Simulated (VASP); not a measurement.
Runs of VASP 6.6.1 on K2PtC2. All rows change the cell; the cell of one of them follows. It takes space group P-3m1 (No. 164, trigonal). Conventional cell: a = 5.395 Å, b = 5.395 Å, c = 5.454 Å, α = 90.00°, β = 90.00°, γ = 120.00°. K (site symmetry 3m) has 6 C at 3.16 to 3.64 Å and 3 Pt at 3.46 Å as nearest neighbours. Pt (site symmetry -3m) is surrounded by 2 C at 2.06 Å. C (site symmetry 3m) is surrounded by 1 C at 1.33 Å. The cell comes from a database or a generator and needn't be the stable form of this composition.

```csv
cell,gap on the mesh (eV),pressure (GPa),largest force (eV/Å)
"strain +0.050 along x and y, +0.050 along z, atoms carried along",1.01,-5.7,2.14
"strain -0.050 along x and y, +0.000 along z, atoms carried along",1.06,(a),0.16
"strain +0.000 along x and y, -0.050 along z, atoms carried along",0.68,10.8,(b)
"strain +0.050 along x and y, +0.000 along z, atoms carried along",0.81,-0.4,0.47
```

Alike in all rows: task single point; level PBE; potentials or basis VASP PAW PBE potentials, release 64 (K_sv, Pt, C); no spin polarisation; k mesh 6 × 6 × 6; cutoff (eV) 520; smearing gaussian 0.05 eV.

Estimate the missing entries.

(a) 4.8; (b) 3.60.


A k mesh can miss the band edges, and the runs leave out spin-orbit coupling on Pt.

Time and hardware: 4 timed runs behind this (PBE single point; inputs of 5 atoms) took 57 s to 2.5 min of wall time each, on one MPI rank of AMD EPYC 9R14 (Zen 4). Launch command: `mpirun -np 1 vasp_std > vasp.out`. The hosts were shared with other jobs.
